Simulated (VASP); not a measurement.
# SrGeO3 in VASP: convergence with k mesh

Input of the first run (k mesh 2 × 2 × 2); the others differ in this setting and in those tied to it:

File INCAR:

```
SYSTEM = SrGeO3
PREC = Accurate ; ENCUT = 400
EDIFF = 1E-7 ; ISMEAR = 0
SIGMA = 0.02 ; LREAL = .FALSE.
LASPH = .TRUE. ; NELM = 80
ALGO = Normal ; ISIF = 2
LWAVE = .FALSE. ; LCHARG = .FALSE.
METAGGA = R2SCAN ; LMIXTAU = .TRUE.
NBANDS = 29
```

File KPOINTS:

```
regular mesh
0
G
  2 2 2
  0 0 0
```

POSCAR

```
SrGeO3
1.0
    3.8568100000      0.0000000000      0.0000000000
    0.0000000000      3.8568100000      0.0000000000
    0.0000000000      0.0000000000      3.8568100000
Sr Ge O
1 1 3
Direct
    0.0000000000      0.0000000000      0.0000000000
    0.5000000000      0.5000000000      0.5000000000
    0.0000000000      0.5000000000      0.5000000000
    0.5000000000      0.0000000000      0.5000000000
    0.5000000000      0.5000000000      0.0000000000
```

Potentials or basis: VASP PAW PBE potentials, release 64 (Sr_sv, Ge_d, O_s).

The run is started by

```sh
$ cat potpaw_PBE.64/Sr_sv/POTCAR potpaw_PBE.64/Ge_d/POTCAR potpaw_PBE.64/O_s/POTCAR > POTCAR
$ mpirun -np 1 vasp_std > vasp.out
```

The cell comes from a database or a generator and needn't be the stable form of this composition.

Hardware: 1 thread of Intel(R) Xeon(R) 6975P-C (Granite Rapids) (shared host).

Question: The values tried are 2 × 2 × 2, 3 × 3 × 3, 4 × 4 × 4, 5 × 5 × 5, 6 × 6 × 6, 8 × 8 × 8, 10 × 10 × 10, 11 × 11 × 11, loosest first. From which on does the energy stay within 1 meV/atom of the tightest run that finished?

Answer: From 5 × 5 × 5 on.

```tsv
k mesh	energy less the tightest run, at zero smearing (meV/atom)	pressure (GPa)	gap on the mesh (eV)	SCF cycles	CPU time (s)	peak memory (GiB)
2 × 2 × 2	42.42	-7.35	0.280	21	24	0.16
3 × 3 × 3	4.85	-7.13	0.688	23	26	0.16
4 × 4 × 4	1.01	-6.91	0.352	22	40	0.17
5 × 5 × 5	0.33	-6.81	0.491	21	39	0.16
6 × 6 × 6	0.09	-6.80	0.357	22	66	0.17
8 × 8 × 8	0.01	-6.77	0.357	22	100	0.19
10 × 10 × 10	0.02	-6.76	0.358	21	150	0.2
11 × 11 × 11	0.00	-6.76	0.387	21	150	0.2
```

Against the tightest run, the pressure stays within 0.1 GPa from 5 × 5 × 5 on. Not settled before the last step: the gap on the mesh (to 0.01 eV). Meshes of other sizes hit other points, so gaps and Fermi surfaces needn't settle smoothly. The tightest run that finished is the yardstick and may itself not be fully converged.

Caveat, for the tightest run too: the PAW data sets were made with another functional, which shifts forces and pressure a little; an odd mesh through Γ misses points on the zone boundary, where band edges often lie.
